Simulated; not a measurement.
## MoN2: equation of state with PBE

The system is MoN2.

```xyz
6
Lattice="5.3647 -1.8690 0.0000 5.3647 1.8690 0.0000 -1.5858 0.0000 3.8732" Properties=species:S:1:pos:R:3 pbc="T T T"
Mo    6.1302    0.0000    1.1923
Mo    3.0134    0.0000    2.6809
N     4.9368    0.0000    3.2725
N     4.2068    0.0000    0.6007
N     8.0594    0.0000    2.1556
N     1.0842    0.0000    1.7177
```

The cell comes from a database or a generator and needn't be the stable form of this composition.

| Property | Result |
| --- | --- |
| Program | unnamed code |
| Task | equation of state |
| Functional | PBE |
| Potentials or basis | built-in PAW |
| Cutoff | 420 eV |
| Density cutoff | 1680 eV |
| k mesh | 8 × 8 × 7 |
| Occupations | fermi-dirac, width 0.05 eV |
| Spin | no spin polarisation |

```
Equilibrium volume                        : 12.71 Å³/atom
Bulk modulus at fixed shape and positions : 231 GPa
Pressure derivative of the bulk modulus   : 4.3
```

Energy against volume, from the lowest point:
```
volume (Å³/atom)  energy (meV/atom)
          12.168              18.24
          12.427               4.83
          12.686               0.00
          12.945               2.92
          13.204              12.71
          13.463              28.74
          13.722              50.34
```

All runs of the series together: 57 s on 2 threads of Arm Neoverse V1 (shared host).

Caveat: the cell was scaled at fixed shape and fractional positions, which overstates the stiffness of a crystal with free parameters, most of all of layers and chains.
